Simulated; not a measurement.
The calculation used DFT PBE, scalar-relativistic, plane waves, PAW. All cells share a 420 eV cutoff and Γ-centred k meshes spaced at most 0.3 Å⁻¹ (0.19 for metals, 2π included).

Temperature and zero-point effects are left out. Larger cells and other orderings weren't all tried, so the list isn't exhaustive. For metals, differences of a few meV/atom aren't resolved. No dispersion correction is applied, so the spacing between layers, chains or molecules is poorly fixed, and with it the volume and density (SnSe P4/nmm). No run is spin-polarised.

5 distinct structures were compared, and 3 of them are shown here.

Order these relaxed structures of SnSe by energy, lowest first, with the energy over the lowest of them.
A.

```
Sn Se
1.0
     0.00000    3.03080    3.03080
     3.03080    0.00000    3.03080
     3.03080    3.03080    0.00000
Sn Se
1 1
Direct
  0.00000 0.00000 0.00000
  0.50000 0.50000 0.50000
```

B.

```
Sn Se
1.0
     4.17919    0.00000    0.00000
    -2.08960    3.61929    0.00000
     0.00000    0.00000    7.49051
Sn Se
2 2
Direct
  0.00000 0.00000 0.00000
  0.00000 0.00000 0.50000
  0.33333 0.66667 0.25000
  0.66667 0.33333 0.75000
```

C.

```
Sn Se
1.0
     5.16923    0.00000    0.00000
     0.00000    5.16923    0.00000
     0.00000    0.00000    4.42724
Sn Se
2 2
Cartesian
  0.0000 2.5846 1.2824
  2.5846 0.0000 3.1449
  0.0000 0.0000 0.0000
  2.5846 2.5846 0.0000
```

A (0 meV/atom), B (61 meV/atom), C (140 meV/atom).

Time and hardware: 8 of the runs behind this (PBE cell relaxation; inputs of 2 to 8 atoms) took 8.3 s to 3.8 min of wall time each (median 76 s), on 1 to 4 threads of various Arm Neoverse and Intel Xeon processors (where recorded). Some hosts were shared, and the program was a development build.
